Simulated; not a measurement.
NbMoW under changes of volume

One of the cells (16.552 Å³/atom); the others are scaled copies at fixed shape and fractional positions:

```
CELL_PARAMETERS angstrom
0.00000 2.27316 6.80817
1.60428 0.00000 6.80817
1.60428 2.27316 0.00000
ATOMIC_POSITIONS crystal
W 0.66307 0.66307 0.33693
Mo 0.00325 0.00325 0.99675
Nb 0.33368 0.33368 0.66632
```

The cell comes from a database or a generator and needn't be the stable form of this composition.

```yaml
Program: an electronic-structure code
Functional: PBEsol
Potentials_or_basis: built-in PAW
Cutoff: "420 eV (not typed: the program's choice for these potentials)"
k_mesh: 10 × 10 × 10
Occupations: fermi-dirac, width 0.05 eV
Spin: no spin polarisation
```

```tsv
volume (Å³/atom)	energy over the lowest point (meV/atom)	pressure (GPa)	largest force (eV/Å)
15.559	13.59	9.3	0.398
15.890	0.90	3.2	0.309
16.221	0.00	-2.2	0.231
16.552	9.74	-7.1	0.173
16.883	29.06	-11.5	0.118
17.214	57.03	-15.5	0.067
17.545	?	?	?
```

What does the run at 17.545 Å³/atom give?

Energy over the lowest point 92.77 meV/atom; pressure -19.0 GPa; largest force 0.065 eV/Å.

Worked out: A Birch-Murnaghan fit of order 3 (a polynomial in V^(-2/3)) to the other rows has its minimum at 16.08 Å³/atom with B0 = V·E''(V) = 261 GPa and B' = 4.0 at fixed shape and positions, which overstates the stiffness. It gives 92.80 meV/atom at 17.545 Å³/atom, against the run's 92.77, and -dE/dV = -19.1 GPa, against -19.0.

Energies are extrapolated to zero smearing.

Caveats: the PAW data sets come from PBE, with cores solved anew for the run's functional, which leaves a small shift of forces and pressure.

Time and hardware: 7 timed runs behind this (PBEsol single point; inputs of 3 atoms) needed 9.6 to 14 s of wall time each (median 13 s), on one thread of Intel Xeon at 2.3 GHz. Launch command: `dft run input.yaml --threads 1 --pin off --max-ram 3584MiB --backend cpu --events-out ev --progress --plain --runs-dir out`. The hosts were shared, so the times are rough. The program was a development build.
